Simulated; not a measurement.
## Calculated ¹⁷O NMR of the central transition for ZnSeO₄

Cell: a Materials Project structure (computed, not necessarily an observed phase), atoms as given.

```cif
data_structure
_symmetry_space_group_name_H-M 'P 1'
_symmetry_Int_Tables_number 1
_cell_length_a 9.0635
_cell_length_b 6.7152
_cell_length_c 4.9156
_cell_angle_alpha 90.000
_cell_angle_beta 90.000
_cell_angle_gamma 90.000
_cell_volume 299.17
loop_
_atom_site_label
_atom_site_type_symbol
_atom_site_fract_x
_atom_site_fract_y
_atom_site_fract_z
_atom_site_occupancy
Zn1 Zn 0.00000 0.00000 0.00000 1
Zn2 Zn 0.00000 0.50000 0.00000 1
Zn3 Zn 0.50000 0.00000 0.50000 1
Zn4 Zn 0.50000 0.50000 0.50000 1
Se5 Se 0.81907 0.25000 0.47088 1
Se6 Se 0.68093 0.75000 0.97088 1
Se7 Se 0.31907 0.25000 0.02912 1
Se8 Se 0.18093 0.75000 0.52912 1
O9 O 0.87500 0.04346 0.32483 1
O10 O 0.87601 0.25000 0.79212 1
O11 O 0.87500 0.45654 0.32483 1
O12 O 0.86538 0.75000 0.93368 1
O13 O 0.63462 0.25000 0.43368 1
O14 O 0.62399 0.75000 0.29212 1
O15 O 0.62500 0.95654 0.82483 1
O16 O 0.62500 0.54346 0.82483 1
O17 O 0.37500 0.04346 0.17517 1
O18 O 0.37601 0.25000 0.70788 1
O19 O 0.37500 0.45654 0.17517 1
O20 O 0.36538 0.75000 0.56632 1
O21 O 0.13462 0.25000 0.06632 1
O22 O 0.12500 0.54346 0.67517 1
O23 O 0.12399 0.75000 0.20788 1
O24 O 0.12500 0.95654 0.67517 1
```

Atoms are numbered from 1 in the order listed; like atoms form one site, named after its first atom.

All values are calculated (DFT, r2SCAN, plane waves and PAW, scalar-relativistic, 500 eV cutoff, Γ-centred 3×3×4 k-points, Fermi–Dirac smearing 0.02 eV), not measured.

¹⁷O has I = 5/2 and Q = -25.58 mb (Pyykkö 2018); at 23.5 T its Larmor frequency is ν₀ = 135.7 MHz. Only the quadrupole interaction is simulated: positions count from each site's isotropic chemical shift, and J coupling is left out, as are shift anisotropy and dipolar coupling, which fast spinning averages.

Task: What does the ¹⁷O spectrum (fast magic-angle spinning) show for each site?

Result: 

```json
{"site": "O9", "first shell": "1 Se at 1.64 Å, 1 Zn at 1.98 Å, angle 131°", "C_Q (MHz)": "-11.2", "η": "0.30", "P_Q (MHz)": "11.3", "δ_QIS (ppm)": "-42.0", "breadth (kHz)": "13.1"}
{"site": "O10", "first shell": "1 Se at 1.66 Å, 2 Zn at 2.26 Å", "C_Q (MHz)": "-11.4", "η": "0.21", "P_Q (MHz)": "11.5", "δ_QIS (ppm)": "-43.2", "breadth (kHz)": "13.3"}
{"site": "O12", "first shell": "1 Se at 1.68 Å, 2 Zn at 2.10 Å", "C_Q (MHz)": "-10.9", "η": "0.36", "P_Q (MHz)": "11.1", "δ_QIS (ppm)": "-40.4", "breadth (kHz)": "12.7"}
```

δ_QIS = −(ν_Q²/30ν₀²)[I(I+1) − 3/4](1 + η²/3) × 10⁶ ppm with ν_Q = 3|C_Q|/[2I(2I−1)]; it falls as 1/B₀² in ppm, and the breadth as 1/B₀ in kHz.

At O10 and O12 V_zz points along its shortest bond, to Se (within 5°) in each case. At O9 V_zz points along the shorter of its two bonds, to Se (within 4°).

The largest force is 0.3 eV/Å, so the atoms aren't at the calculated equilibrium and relaxing them would move these values.

Hardware: 1 thread of Arm Neoverse V1 (aarch64; 8 cores open to the job, memory cap 2.5 GiB, no GPU), a shared host with a load of 0.4 a core. Wall time 1.9 min, CPU time 1.9 min, peak memory 1.3 GiB.
